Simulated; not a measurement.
# NaTl at several levels of theory

One geometry, relaxed with PBE, and single points on it; plane waves with PAW potentials, scalar-relativistic unless the row names spin-orbit coupling. No spin polarisation. Meshes are on the primitive cell of 4 atoms. Gaps are the least over mesh and band path; pressure is positive in compression. Smearing is Gaussian, 0.10 eV.

```xyz
4
Lattice="0.0000 3.8391 3.8391 3.8391 0.0000 3.8391 3.8391 3.8391 0.0000" Properties=species:S:1:pos:R:3 pbc="T T T"
Na    5.7587    5.7587    5.7587
Na    3.8391    3.8391    3.8391
Tl    0.0000    0.0000    0.0000
Tl    1.9196    1.9196    1.9196
```

| level | cutoff (eV) | k mesh | gap (eV) | pressure (GPa) | rough cost with bands (core-min) |
| --- | --- | --- | --- | --- | --- |
| PBE | 420 | 10×10×10 | 0 | 0.0 | 0.7 |

What do r2SCAN, PBE with spin-orbit coupling, PBEsol give on the same cell?

```tsv
level	cutoff (eV)	k mesh	gap (eV)	pressure (GPa)	rough cost with bands (core-min)
r2SCAN	500	10×10×10	0	-1.5	1.2
PBE with spin-orbit coupling	420	10×10×10	0	-0.3	1.3
PBEsol	420	10×10×10	0	-1.5	0.8
```

Spin-orbit coupling is left out except in a row that names it, which matters for the bands of heavy elements.

Hardware used for the timed runs behind this: one thread of Arm Neoverse V2. The hosts were shared with other jobs. The program was a development build.
